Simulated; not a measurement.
A run of the program is set up as follows.

input.yaml

```yaml
crystal:
  lattice:
    - [0.0, 3.245, 3.245]
    - [3.245, 0.0, 3.245]
    - [3.245, 3.245, 0.0]
  atoms:
    - { symbol: La, position: [0.0, 0.0, 0.0] }
    - { symbol: Sb, position: [0.5, 0.5, 0.5] }
kpoints:
  mp_grid: { grid: [5, 5, 5] }
scf:
  occupations: { method: fermi_dirac, width: 0.06 }
hamiltonian:
  xc: pbe
  pseudopotentials: { kind: all_electron, lapw: { basis_error: 0.003 } }
output:
  forces: true
  stress: true
  eigenvalues: true
```

Potentials or basis: all-electron LAPW, scalar-relativistic.

The run is started by

```console
$ dft run input.yaml --threads 2 --pin off --max-ram 6144MiB --backend cpu --events-out ev --progress --plain --runs-dir out
```

**Question.** Predict the pressure.

**Answer.** 1.6 GPa.

**Question.** What does it give for the band gap on the k mesh?

**Answer.** None (metal or under the smearing width).

 The run has no spin-orbit coupling, so splittings on La, Sb are missing.

The PBE single point behind this (2 atoms in its input) needed 1.9 s on 2 threads of Arm Neoverse V1, with a peak memory of 0.24 GiB. The host was shared, so the time is rough. The program was a development build.
